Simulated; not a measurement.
**YNiC2: ground-state runs**

Aim: a self-consistent state of YNiC2 in the cell shown. Runs: parallel moments. Methods of the runs shown: PAW.

Method: DFT, LDA, PAW with the program's default frozen-core files, scalar-relativistic.

### 1 Starting point

It takes space group Amm2 (No. 38, orthorhombic). Conventional cell: a = 3.611 Å, b = 4.486 Å, c = 5.982 Å, α = 90.00°, β = 90.00°, γ = 90.00°. Y (site symmetry mm2) is surrounded by 8 C at 2.64 to 2.67 Å and 6 Ni at 2.95 Å. Around Ni (site symmetry mm2) lie 4 C at 1.93 to 1.98 Å. Around C (site symmetry m) lie 1 C at 1.37 Å and 2 Ni at 1.93 to 1.98 Å.

Structure file:

```
Y Ni C
1.0
     3.61052    0.00000    0.00000
     0.00000    2.24280    2.99123
     0.00000   -2.24280    2.99123
Y Ni C
1 1 2
Direct
  0.00000 0.00314 0.00314
  0.50000 0.61343 0.61343
  0.50000 0.45584 0.15059
  0.50000 0.15059 0.45584
```

Atoms are numbered in the order of the input: Y1, Ni2, C3, C4.

### 2 Parallel moments, PAW

Contents of input.yaml:

```yaml
crystal:
  lattice:
    - [3.61051776, 0.0, 0.0]
    - [0.0, 2.24279581, 2.99123466]
    - [0.0, -2.24279581, 2.99123466]
  atoms:
    - { symbol: "Y", position: [0.0, 0.00313647, 0.00313647], spin: 0.6 }
    - { symbol: Ni, position: [0.5, 0.61343209, 0.61343209], spin: 1.5 }
    - { symbol: C, position: [0.5, 0.45584038, 0.15059106] }
    - { symbol: C, position: [0.5, 0.15059106, 0.45584038] }
magnetization:
  spin_polarized: true
kpoints:
  mp_grid: { grid: [9, 9, 9] }
scf:
  occupations: { method: fermi_dirac, width: 0.1 }
  lower_state_search: "off"
hamiltonian:
  xc: lda
  pseudopotentials: { kind: paw }
output:
  forces: true
  stress: true
  eigenvalues: true
```

Run with:

```bash
> dft run input.yaml --threads 2 --pin off --max-ram 6144MiB --backend cpu --events-out ev --progress --plain --runs-dir out
```

What does the calculation give? Wanted: parallel moments.

**Answer**, as computed:

| quantity | value |
| --- | --- |
| parallel moments (PAW) | pressure -8.29 GPa; largest moment 0.00 μB; gap none |

In words: This start lost its moments, so the planned magnetic runs were dropped; another start might keep them. Bands cross the Fermi level: the crystal is a metal at this level.

Time and hardware: the run behind this (4 atoms in its input) took 6.8 s of wall time on 2 threads of AMD EPYC 9B45 (Zen 5), with a peak memory of 0.6 GiB. The host was shared, and the program was a development build.
